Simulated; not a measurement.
# Straining ScAl

Computed with an electronic-structure code, DFT PBEsol, scalar-relativistic, plane waves, PAW. (420 eV cutoff, 16×16×16 k-mesh, Gaussian smearing of 0.10 eV, no spin polarisation)

The relaxed crystal:

```
CELL_PARAMETERS angstrom
3.34440 0.00000 0.00000
0.00000 3.34440 0.00000
0.00000 0.00000 3.34440
ATOMIC_POSITIONS crystal
Sc 0.50000 0.50000 0.50000
Al 0.00000 0.00000 0.00000
```

Deformation: uniaxial strain along c, with the lengths of a and b and the atoms relaxed and the angles held, all within the symmetry that the strain leaves. Energies are extrapolated to zero smearing. Stress is positive in compression, on the Cartesian axes of the cell above.

```csv
strain (%),ΔE (meV/atom),a (Å),b (Å),c (Å),σxx (GPa),σyy (GPa),σzz (GPa)
-6.0,10.6,3.432,3.432,3.144,0.01,0.01,3.29
-4.0,4.4,3.402,3.402,3.211,0.01,0.01,1.92
-2.0,1.0,3.373,3.373,3.278,0.00,0.00,0.88
+0.0,0.0,3.344,3.344,3.344,0.02,0.02,0.02
+2.0,0.8,3.317,3.317,3.411,-0.01,-0.01,-0.64
+4.0,2.6,3.288,3.288,3.478,0.00,0.00,-0.90
+6.0,4.9,3.259,3.259,3.545,-0.01,-0.01,-1.09
```

Wall times with 2 atoms in the input, where recorded: PBEsol single point, 3 s on one thread of Intel Xeon Platinum 8375C (Ice Lake); PBEsol cell relaxation (6 runs), 32 to 55 s each on one thread of Arm Neoverse V2. Each time covers all that its run computed. The hosts were shared with other jobs. The program was a development build.
